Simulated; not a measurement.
## Turning moments in CaNiGeH

We look at CaNiGeH: an experimental structure (space group P4/nmm), with 8 atoms per cell. Sizeable forces remain on the atoms, so the positions aren't those of the computed minimum. Source: COD entry 4118243, which need not be the ambient phase.

```
Ca Ni Ge H
1.0
     3.99950    0.00000    0.00000
     0.00000    3.99950    0.00000
     0.00000    0.00000    7.75966
Ca Ni Ge H
2 2 2 2
Direct
  0.50000 0.00000 0.15473
  0.00000 0.50000 0.84527
  0.00000 0.00000 0.50000
  0.50000 0.50000 0.50000
  0.50000 0.00000 0.65441
  0.00000 0.50000 0.34559
  0.00000 0.00000 0.00000
  0.50000 0.50000 0.00000
```

Site labels below count the atoms in this order, from 1.

Theory: DFT, PBE, PAW, plane waves, scalar-relativistic in a development build ahead of 0.2.0.

```yaml
plane_wave_cutoff: 420 eV
k_point_mesh: 4×4×2 (Γ-centred)
occupations: Fermi–Dirac smearing, 0.1 eV
```

Moments by site are taken inside atomic spheres; the rest lies between them.

Spins are non-collinear (multicollinear form of the functional); moments are vectors (x, y, z) in μB. Without spin–orbit coupling a common rotation of all moments costs nothing, so only their relative directions matter.

A converged state need not be the lowest one of the cell; “lowest” counts the 8 runs made.

Command:
```sh
dft run input.yaml --threads 4 --pin off --max-ram 9216MiB --backend cpu --events-out ev --progress --plain --runs-dir out
```

Machine: 4 threads of Arm Neoverse V1 (shared host).

A converged run took 20 to 30 s.

Starts tried: parallel moments along z; opposed moments +- along z; two moments 60 degrees apart; moments in random directions; moments +- canted by 10 degrees; parallel moments fanned out by 15 degrees; moments in random directions, preconditioner LDOS.

Which state comes out lowest, and is it collinear?

Non-magnetic: no moments. It was reached from: moments in random directions; moments in random directions, preconditioner LDOS; moments +- canted by 10 degrees; two moments 60 degrees apart; opposed moments +- along z; parallel moments fanned out by 15 degrees; parallel moments along z.
